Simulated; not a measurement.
## Bi on an In site in InP

Theory: DFT PBE, scalar-relativistic, plane waves, PAW. (420 eV cutoff, 2×2×2 k-mesh, shifted by half a step, Gaussian smearing of 0.01 eV, collinear spin in charge +1 alone)

Host crystal, relaxed:

```yaml
crystal:
  lattice:
    - [4.20628, 0.00000, 0.00000]
    - [-2.10314, 3.64274, 0.00000]
    - [0.00000, 0.00000, 6.90505]
  atoms:
    - { symbol: In, position: [0.66667, 0.33333, 0.50017] }
    - { symbol: In, position: [0.33333, 0.66667, 0.00017] }
    - { symbol: P, position: [0.66667, 0.33333, 0.87483] }
    - { symbol: P, position: [0.33333, 0.66667, 0.37483] }
```

Supercell of 48 atoms, rows in host cell vectors: -2 0 -1; 2 2 -1; 0 -2 -1. Atoms relax at the host's cell, keeping the symmetry that the supercell leaves at the site. The cell is small, so energies carry finite-size errors of tenths of an eV. The host's Kohn–Sham gap is 0.50 eV. Atoms are taken from and returned to the elements' standard states. Charged cells are corrected for image charges with the computed static dielectric tensor (mean 14.2) and aligned with the host's potential at far atoms (alignment terms reach 0.14 eV). No band-filling term is added, and the Fermi level counts from the host's valence band top.

Spin-orbit coupling is left out, which matters for the bands and energies of heavy elements.

Defect: Bi on an In site at (0.667, 0.333, 0.500) of the host cell.

(1) What is the formation energy of the neutral defect?

(2) Does the neutral defect carry a moment, and how do its surroundings relax?

(3) Charges +2, +1, 0 were computed. Which is stable where in the gap?

## Answers

(1) 1.55 eV.

(2) The neutral run had no spin polarisation, so a moment wasn't tested. The nearest neighbours before are 3 P at 2.58 Å, 1 P at 2.59 Å; after relaxation the atoms near the site are 3 P at 2.77 Å, 1 P at 2.78 Å; the largest move is 0.20 Å.

(3) Among the charges computed the stable one is +1 at the valence band top, changing to 0 at 0.24 eV. In charge +2 the extra carrier would gain by moving to a band edge of the host, so it isn't bound in the gap. Levels between neighbouring charges: (+2/+1) -0.16 eV, (+1/0) 0.24 eV.

Time and hardware: 7 of the runs behind this needed 5.6 s to 8.1 min of wall time each (median 33 s), on 1 to 4 threads of Arm Neoverse V1 (where recorded). For example: PBE single point, 33 s on 4 threads; PBE relaxation (3 runs), 3.2 to 8.1 min each on 4 threads. Launch command of the longest: `dft run input.yaml --threads 4 --pin off --max-ram 6144MiB --backend cpu --events-out ev --progress --plain --runs-dir out`. The times give a sense of scale, and aren't a controlled comparison. Some machines were shared, so the times are rough. The program was a development build.
